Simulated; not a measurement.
Runs of the program on Li2FeS2. It takes space group Immm (No. 71, orthorhombic). Conventional cell: a = 3.390 Å, b = 4.659 Å, c = 11.038 Å, α = 90.00°, β = 90.00°, γ = 90.00°. Around Fe (site symmetry mmm) lie 4 S at 2.27 Å. Around S (site symmetry mm2) lie 2 Fe at 2.27 Å and 4 Li at 2.43 to 2.49 Å. Li (site symmetry mm2) has 4 S at 2.43 to 2.49 Å as nearest neighbours. The cell comes from a database or a generator and needn't be the stable form of this composition.

```csv
spin,fixed moment (μB),pressure (GPa),moment (μB),largest force (eV/Å)
"collinear, ferromagnetic start",2.2,1.5,2.20,(c)
"collinear, ferromagnetic start",6.0,9.2,6.00,(d)
"collinear, ferromagnetic start",3.8,6.4,3.80,1.58
"collinear, ferromagnetic start",3.0,3.6,3.00,0.84
"collinear, ferromagnetic start",4.5,7.4,4.50,1.76
"collinear, program default start",0.0,(a),0.00,0.62
"collinear, ferromagnetic start",1.5,(b),1.50,0.07
```

Alike in all rows: task single point; level PBE; potentials or basis built-in PAW; cell as given; k mesh 8 × 8 × 8; cutoff (eV) 420; smearing fermi-dirac 0.05 eV.

Problem. Estimate the missing entries.

Solution. (a) -1.6; (b) 0.3; (c) 0.14; (d) 2.18.

Caveats: the total moment is fixed, so each spin has its own Fermi level; the thresholds are loose for stress; a cell with one magnetic atom can't hold antiferromagnetic order, which such compounds often take (some runs); forces of over 1 eV/Å show positions far from the minimum, so gaps and moduli don't describe the material at rest (some runs).

Timing: 7 timed runs behind this (PBE single point; inputs of 5 atoms) took 11 to 28 s of wall time each (median 20 s), on 2 threads of Arm Neoverse V1. Launch command: `dft run input.yaml --threads 2 --pin off --max-ram 5632MiB --backend cpu --events-out ev --progress --plain --runs-dir out`. The hosts were shared, so the times are rough. The program was a development build.
